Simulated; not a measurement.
Crystal: SiO2.

```
Si O
1.0
     4.91656    0.00000    0.00000
    -2.45828    4.25786    0.00000
     0.00000    0.00000    5.43163
Si O
3 6
Direct
  0.46880 0.00000 0.66667
  0.53120 0.53120 0.00000
  0.00000 0.46880 0.33333
  0.73144 0.14454 0.45218
  0.85546 0.58690 0.11885
  0.41310 0.26856 0.78551
  0.26856 0.41310 0.21449
  0.58690 0.85546 0.88115
  0.14454 0.73144 0.54782
```

The cell comes from a database or a generator and needn't be the stable form of this composition.

Program: an electronic-structure code. Alike in all runs: potentials or basis built-in PAW; no spin polarisation; cell as given; k mesh 6 × 6 × 5.

Problem. Order these runs on this cell by their band gap on the k mesh, lowest first.
A. level RPBE; cutoff (eV) 420; smearing fermi-dirac 0.05 eV; points for each segment of the path 10
B. level PBE; cutoff (eV) 420; smearing gaussian 0.013 eV
C. level r2SCAN; cutoff (eV) 500; smearing fermi-dirac 0.05 eV; points for each segment of the path 10

Solution. B (5.95 eV), A (6.18 eV), C (6.60 eV).

Caveats: odd divisions of the mesh miss points on the zone boundary, where band edges often lie, so the gap on the mesh can be too wide (some runs).

A k mesh can miss the band edges.

Wall times with 9 atoms in the input: PBE single point, 4.9 s on 4 threads of Arm Neoverse N1; RPBE band structure, 12 s on 4 threads of Arm Neoverse V2; r2SCAN band structure, 52 s on 4 threads of Arm Neoverse N1. This isn't a like-for-like benchmark. The hosts were shared with other jobs. The program was a development build.
